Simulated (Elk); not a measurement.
Files that Elk wrote for PrAg, in atomic units. All numbers below come from Elk 11.2.3 with local patches, DFT, PBE, all-electron APW+lo, Dirac cores, scalar-relativistic bands.

```xyz
2
Lattice="3.7800 0.0000 0.0000 0.0000 3.7800 0.0000 0.0000 0.0000 3.7800" Properties=species:S:1:pos:R:3 pbc="T T T"
Pr    1.8900    1.8900    1.8900
Ag    0.0000    0.0000    0.0000
```

The geometry is COD entry 1509511, unchecked; take it as a test cell.

Settings: a Γ-centred 9×9×9 k mesh, Fermi–Dirac smearing of 0.0816 eV, R·Kmax = 8 on the mean sphere radius, lmax = 10, spin-polarised from start moments Pr1 up, ending with a cell moment of 2.51 μB; no run of a second program bears this one out, and levels, gaps and moments can depend on Elk's basis and start.

Semilocal functionals without a Hubbard term describe localised f shells poorly; where the shell is localised, the real material differs.

LSJ.OUT

```
Expectation values are computed only over the muffin-tin
Species : 1 (Pr)
 atom : 1
  L :   0.1248289136E-16 -0.2593847270E-17 -0.8668789292E-16
  S :    0.000000000       0.000000000       1.146875213    
  J :   0.1248289136E-16 -0.2593847270E-17   1.146875213    
Species : 2 (Ag)
 atom : 1
  L :   0.2290036106E-17 -0.4387266483E-17 -0.1110266859E-14
  S :    0.000000000       0.000000000      0.8767240093E-02
  J :   0.2290036106E-17 -0.4387266483E-17  0.8767240093E-02
```

LINENGY.OUT

```
Species : 1 (Pr), atom : 1
 APW functions :
  l = 0, energy derivative = 0 :   0.1500000000    
  l = 1, energy derivative = 0 :   0.1500000000    
  l = 2, energy derivative = 0 :   0.1500000000    
  l = 3, energy derivative = 0 :   0.1500000000    
  l = 4, energy derivative = 0 :   0.1500000000    
  l = 5, energy derivative = 0 :   0.1500000000    
  l = 6, energy derivative = 0 :   0.1500000000    
  l = 7, energy derivative = 0 :   0.1500000000    
  l = 8, energy derivative = 0 :   0.1500000000    
  l = 9, energy derivative = 0 :   0.1500000000    
  l = 10, energy derivative = 0 :   0.1500000000    
 local-orbital functions :
  l.o. = 1, l = 0, energy derivative = 0 :   0.1500000000    
  l.o. = 1, l = 0, energy derivative = 1 :   0.1500000000    
  l.o. = 2, l = 1, energy derivative = 0 :   0.1500000000    
  l.o. = 2, l = 1, energy derivative = 1 :   0.1500000000    
  l.o. = 3, l = 2, energy derivative = 0 :   0.1500000000    
  l.o. = 3, l = 2, energy derivative = 1 :   0.1500000000    
  l.o. = 4, l = 3, energy derivative = 0 :   0.1500000000    
  l.o. = 4, l = 3, energy derivative = 1 :   0.1500000000    
  l.o. = 5, l = 0, energy derivative = 0 :   0.1500000000    
  l.o. = 5, l = 0, energy derivative = 0 :   -1.039096788    
  l.o. = 6, l = 1, energy derivative = 0 :   0.1500000000    
  l.o. = 6, l = 1, energy derivative = 0 :  -0.3580691539    
  l.o. = 7, l = 3, energy derivative = 0 :   0.1500000000    
  l.o. = 7, l = 3, energy derivative = 1 :   0.1500000000    
  l.o. = 7, l = 3, energy derivative = 2 :   0.1500000000    
Species : 2 (Ag), atom : 1
 APW functions :
  l = 0, energy derivative = 0 :   0.1500000000    
  l = 1, energy derivative = 0 :   0.1500000000    
  l = 2, energy derivative = 0 :   0.1500000000    
  l = 3, energy derivative = 0 :   0.1500000000    
  l = 4, energy derivative = 0 :   0.1500000000    
  l = 5, energy derivative = 0 :   0.1500000000    
  l = 6, energy derivative = 0 :   0.1500000000    
  l = 7, energy derivative = 0 :   0.1500000000    
  l = 8, energy derivative = 0 :   0.1500000000    
  l = 9, energy derivative = 0 :   0.1500000000    
  l = 10, energy derivative = 0 :   0.1500000000    
 local-orbital functions :
  l.o. = 1, l = 0, energy derivative = 0 :   0.1500000000    
  l.o. = 1, l = 0, energy derivative = 1 :   0.1500000000    
  l.o. = 2, l = 1, energy derivative = 0 :   0.1500000000    
  l.o. = 2, l = 1, energy derivative = 1 :   0.1500000000    
  l.o. = 3, l = 2, energy derivative = 0 :   0.1500000000    
  l.o. = 3, l = 2, energy derivative = 1 :   0.1500000000    
  l.o. = 4, l = 0, energy derivative = 0 :   0.1500000000    
  l.o. = 4, l = 0, energy derivative = 0 :   -3.125180390    
  l.o. = 5, l = 1, energy derivative = 0 :   0.1500000000    
  l.o. = 5, l = 1, energy derivative = 0 :   -1.781669542    
  l.o. = 6, l = 2, energy derivative = 0 :   0.1500000000    
  l.o. = 6, l = 2, energy derivative = 0 :   0.1240487883
```

EVALCORE.OUT

```
Species :    1 (Pr), atom :    1
 n =  1, l =  0, k =  1 :   -1535.071848    
 n =  2, l =  0, k =  1 :   -246.5944244    
 n =  2, l =  1, k =  1 :   -233.0242613    
 n =  2, l =  1, k =  2 :   -215.3027488    
 n =  3, l =  0, k =  1 :   -52.98613600    
 n =  3, l =  1, k =  1 :   -47.21827860    
 n =  3, l =  1, k =  2 :   -43.70766921    
 n =  3, l =  2, k =  2 :   -33.64938406    
 n =  3, l =  2, k =  3 :   -32.89298240    
 n =  4, l =  0, k =  1 :   -10.29363502    
 n =  4, l =  1, k =  1 :   -8.133577982    
 n =  4, l =  1, k =  2 :   -7.374821021    
 n =  4, l =  2, k =  2 :   -3.827296418    
 n =  4, l =  2, k =  3 :   -3.693568054    
Species :    2 (Ag), atom :    1
 n =  1, l =  0, k =  1 :   -929.9920795    
 n =  2, l =  0, k =  1 :   -136.5949124    
 n =  2, l =  1, k =  1 :   -126.9090342    
 n =  2, l =  1, k =  2 :   -120.4655204    
 n =  3, l =  0, k =  1 :   -24.75088825    
 n =  3, l =  1, k =  1 :   -20.89854952    
 n =  3, l =  1, k =  2 :   -19.76122066    
 n =  3, l =  2, k =  2 :   -12.94397236    
 n =  3, l =  2, k =  3 :   -12.71490901
```

(1) The reference level, the Fermi level, lies at 0.26749 Ha. How far below it, in eV, is the 3d3/2 level of the first atom?

Results:

(1) 922.93 eV.

Run time: the Elk run behind this (2 atoms in its input) needed 2 min of wall time on one thread of AMD EPYC 9R45 (Zen 5). Command: `OMP_NUM_THREADS=1 elk`. The host was shared with other jobs, which can slow a run.
